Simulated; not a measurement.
# How the vibrations of Al₃GaN₄ change with volume

Method: DFT LDA, scalar-relativistic, plane waves, PAW. Cutoff 420 eV, 6×6×6 k-points (Γ-centred), fixed occupations. No spin polarisation. Phonons by linear response, acoustic sum rule imposed.

Relaxed structure:
```xyz
8
Lattice="4.3702 0.0000 0.0000 0.0000 4.3702 0.0000 0.0000 0.0000 4.3702" Properties=species:S:1:pos:R:3 pbc="T T T"
Al    2.1851    2.1851    0.0000
Al    2.1851    0.0000    2.1851
Al    0.0000    2.1851    2.1851
Ga    0.0000    0.0000    0.0000
N     3.2554    3.2554    1.1149
N     3.2554    1.1149    3.2554
N     1.1149    3.2554    3.2554
N     1.1149    1.1149    1.1149
```

Cells at 0.98 and 1.02 times the equilibrium volume were relaxed in shape and atoms as far as symmetry leaves them free; γ = −d ln ν / d ln V, modes matched by rank.

**Question.** Give the optical frequencies at Γ without the LO field (cm⁻¹) at the three volumes and the mode Grüneisen parameters.

**Answer.**
```csv
0.98 V,V,1.02 V,γ,degeneracy
249,248,247,0.14,3
335,335,334,0.05,3
538,528,519,0.91,3
641,623,606,1.42,3
694,671,650,1.64,3
695,674,653,1.55,3
719,702,685,1.23,1
734,717,701,1.15,2
```

**Question.** What pressures hold the two strained cells, and what bulk modulus follows?

**Answer.** 4.38 GPa at 0.98 V and -3.97 GPa at 1.02 V, so B = −dP/d ln V ≈ 209 GPa.

**Question.** How does the gap respond?

**Answer.** It is 3.39, 3.38 and 3.37 eV at 0.98, 1 and 1.02 V: dE_g/d ln V = -0.7 eV.

**Question.** And the dielectric constants (a third of the trace)?

**Answer.** ε∞: 4.76, 4.80, 4.85; ε0: 8.5, 8.7, 8.9, in order of rising volume.

Wall times, where recorded: LDA relaxation (2 runs, 8 atoms), 7 to 9.9 s each; LDA cell relaxation (8 atoms), 24 s; LDA phonon run (3 runs), 92 s to 1.8 min each. They ran on 2 threads of Intel Xeon at 2.7 GHz or virtual AMD Turin (Zen 5). Launch command of the longest: `dft run input.yaml --threads 2 --pin off --max-ram 6144MiB --backend cpu --events-out ev --progress --plain --runs-dir out`. This isn't a like-for-like benchmark. The hosts were shared, so the times are rough. The program was a development build.
